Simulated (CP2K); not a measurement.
Runs of CP2K 2026.2 on ZrO2. It takes space group Fm-3m (No. 225, cubic). Conventional cell: a = 5.090 Å, b = 5.090 Å, c = 5.090 Å, α = 90.00°, β = 90.00°, γ = 90.00°. Zr (site symmetry m-3m) is surrounded by 8 O at 2.20 Å. O (site symmetry -43m) is surrounded by 4 Zr at 2.20 Å. Measurements of this composition are mostly on another form, of space group No. 14.

```csv
task,level,potentials or basis,cell,smearing,EPS_DEFAULT,NGRIDS,points a segment of the path (NPOINTS),bands added on the path,CUTOFF of the grids,gap on the mesh (eV),pressure (GPa)
band structure,PBE,"POTENTIAL_UZH Zr GTH-PBE-q12, O GTH-PBE-q6; TZVP-MOLOPT-PBE-GTH basis",as given,fermi-dirac 0.05 eV,1.0E-10,4,10,4,600 Ry,3.49,5.8
single point,PBE,"POTENTIAL_UZH Zr GTH-PBE-q12, O GTH-PBE-q6; TZVP-MOLOPT-PBE-GTH basis",as given,fermi-dirac 0.05 eV,1.0E-10,4,-,-,600 Ry,3.49,5.8
band structure,LDA,"GTH_POTENTIALS Zr GTH-PADE-q12, O GTH-PADE-q6; TZVP-MOLOPT-PBE-GTH basis",as given,fermi-dirac 0.01 eV,1.0E-9,4,6,6,600 Ry,3.28,-9.5
band structure,PBEsol,"POTENTIAL_UZH Zr GTH-PBE-q12, O GTH-PBE-q6; TZVP-MOLOPT-PBE-GTH basis",as given,fermi-dirac 0.1 eV,1.0E-9,4,8,4,600 Ry,(b),-0.7
single point,PBE,"POTENTIAL_UZH Zr GTH-PBE-q12, O GTH-PBE-q6; TZVP-MOLOPT-PBE-GTH basis","atoms moved at random, drawn with an rms of 0.05 Å",fermi-dirac 0.05 eV,1.0E-10,5,-,-,600 Ry,3.56,7.0
band structure,r2SCAN,"POTENTIAL_UZH Zr GTH-SCAN-q12, O GTH-SCAN-q6; TZVP-MOLOPT-SCAN-GTH basis",as given,fermi-dirac 0.1 eV,1.0E-9,4,8,6,850 Ry,4.01,(a)
```

Alike in all rows: no spin polarisation; k mesh 9 × 9 × 9.

Task: Estimate the missing entries.

Result: (a) 2.1; (b) 3.43.

Caveats: the basis of atomic orbitals isn't converged, which shifts pressures, moduli and gaps; an odd mesh through Γ misses points on the zone boundary, where band edges often lie (some runs); the potentials were made for another functional, which shifts forces and pressure (some runs).

A k mesh can miss the band edges, and the runs leave out spin-orbit coupling on Zr.

Wall times with 3 atoms in the input: LDA band structure, 3 min; PBE single point (2 runs), 2.9 to 3.4 min each; PBEsol band structure, 3.2 min; PBE band structure, 3.5 min; r2SCAN band structure, 11 min. They ran on one thread of AMD EPYC 7R43 (Zen 3) or Intel Xeon Platinum 8375C (Ice Lake). Launch command of the longest: `OMP_NUM_THREADS=1 cp2k.psmp -i zro2_bands.inp -o zro2_bands.out`. Each time covers all that its run computed. The hosts were shared with other jobs, which can slow a run.
